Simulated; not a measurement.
Computed with an electronic-structure code, DFT PBE, scalar-relativistic, plane waves, PAW. Settings: cutoff 420 eV, Γ-centred meshes spaced at most about 0.3 Å⁻¹, and about 0.25 Å⁻¹ or finer for metals (2π included), Gaussian smearing. Spin is collinear in cells that carry moments; the others ran without spin or lost their moments.

All energies are static (0 K, no zero-point motion).

Compare these two cells of VAs₂, each relaxed at this level.

A. (no moments)

```
CELL_PARAMETERS angstrom
4.55482 -1.64209 0.00000
4.55482 1.64209 0.00000
-3.73953 0.00000 6.50899
ATOMIC_POSITIONS crystal
V 0.84575 0.84575 0.80592
V 0.15425 0.15425 0.19408
As 0.59582 0.59582 0.89398
As 0.40418 0.40418 0.10602
As 0.14745 0.14745 0.53429
As 0.85255 0.85255 0.46571
```

B. (parallel moments up to 0.4 μB)

```
CELL_PARAMETERS angstrom
3.12973 0.00000 0.00000
0.00000 3.12973 0.00000
0.00000 0.00000 5.36063
ATOMIC_POSITIONS crystal
V 0.00000 0.00000 0.00000
As 0.50000 0.50000 0.26025
As 0.50000 0.50000 0.73975
```

Question: Which would you expect to be lower, and how large is the difference?

Answer: A is lower, by 246 meV/atom. A has space group C2/m (No. 12), 16.2 Å³/atom and no gap on its mesh; B has space group P4/mmm (No. 123), 17.5 Å³/atom and no gap. Counting As atoms around V (those within 1.25 times the shortest such distance or 1.15 times the sum of covalent radii), A and B both have V 8. A and B both hold As–As pairs. Their magnetic states differ too. The denser one is the lower, and pressure would at first widen the difference. Origin: A, reached from a Materials Project cell; B, invented.

The magnetic state reached may not be the lowest. Cells relaxed within their symmetry can be saddle points. Some candidate types were left out of the draw beforehand, so a known form may be missing.
